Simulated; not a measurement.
BiSe: equation of state with PBE

Crystal: BiSe.

```
Bi Se
1.0
     0.00000    2.99500    2.99500
     2.99500    0.00000    2.99500
     2.99500    2.99500    0.00000
Bi Se
1 1
Direct
  0.00000 0.00000 0.00000
  0.50000 0.50000 0.50000
```

Measurements of this composition are mostly on another form, of space group No. 164.

- Program: an electronic-structure code
- Task: equation of state
- Functional: PBE
- Potentials or basis: all-electron LAPW, scalar-relativistic
- Basis error allowed: 0.0005 eV/atom
- k mesh: 8 × 8 × 8
- Occupations: fermi-dirac, width 0.05 eV
- Spin: no spin polarisation

```
Equilibrium volume : 29.30 Å³/atom (rough: see the caveat)
Bulk modulus       : 56 GPa (rough)
```

Energy against volume, from the lowest point:
```tsv
volume (Å³/atom)	energy (meV/atom)
25.253	122.62
25.791	87.69
26.328	59.34
26.865	36.94
27.403	19.91
27.940	7.76
28.477	0.00
```

All runs of the series together: 60 s on 1 thread of Intel(R) Xeon(R) Platinum 8488C (Sapphire Rapids) (shared host).

Caveat: the minimum lies near or beyond the end of the volumes run.
